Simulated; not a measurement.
## NbRu: zone-centre modes under pressure

NbRu, Pm-3m, a = 3.142 Å. The structure is a COD entry; whether it is the stable form wasn't checked. The program: PBEsol, PAW, 420 eV, Γ-centred 14×14×14 mesh on 2 atoms, Fermi-Dirac smearing 0.15 eV; no spin polarisation. Cell and atoms are relaxed at each pressure with the symmetry kept; optical modes at Γ by linear response, in cm⁻¹, the highest.

```tsv
P (GPa)	V (Å³/atom)	ω1
0	15.512	138.3
3	15.331	?
10	14.951	158.2
```

Question: Get the mode's Grüneisen parameter γ = −d ln ω/d ln V from the other rows and predict the missing frequency.

Answer: ln(V/V0) = 0.0000, -0.0117, -0.0368; a line through ln(ω/ω0) of the 2 known rows gives ω1: γ = 3.653, predicted 144.3, computed 144.7. The miss is 0.2 %, or 6 % of the shift under pressure, so a constant γ serves at that level. In a metal these frequencies hang on the mesh and smearing.

Timing: 3 timed runs behind this (PBEsol phonon) took 45 to 48 s of wall time each, on one thread of Arm Neoverse V1. The hosts were shared, and the program was a development build.
